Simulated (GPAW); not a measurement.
Crystal: ZrTiN2.

```xyz
4
Lattice="3.1587 0.0000 0.0000 0.0000 3.1587 0.0000 0.0000 0.0000 4.4597" Properties=species:S:1:pos:R:3 pbc="T T T"
Zr    0.0000    0.0000    0.0000
Ti    1.5794    1.5794    2.2298
N     1.5794    1.5794    0.0000
N     0.0000    0.0000    2.2298
```

The cell comes from a database or a generator and needn't be the stable form of this composition.

Base run:

```yaml
Program: GPAW 26.7.0
Functional: PBEsol
Potentials_or_basis: PAW data sets generated in the run's folder for this functional
Cutoff: 800 eV
Basis: pw
k_mesh: 7 × 7 × 5
Occupations: fermi-dirac, width 0.05 eV
Spin: no spin polarisation
Hubbard_terms: Ti d U = 4 eV
```

Its results: pressure -8.9 GPa.

The run is repeated on the same cell with these changes: hubbard terms from Ti d U = 4 eV to none. What comes out?

Pressure -11.3 GPa.

Caveats: U without spin polarisation on a metal has little footing (some runs).

Wall-clock times with 4 atoms in the input: PBEsol band structure, 1.9 min; PBEsol+U band structure, 2 min. They ran on one thread of Arm Neoverse V2. Each time covers all that its run computed. The hosts were shared with other jobs.
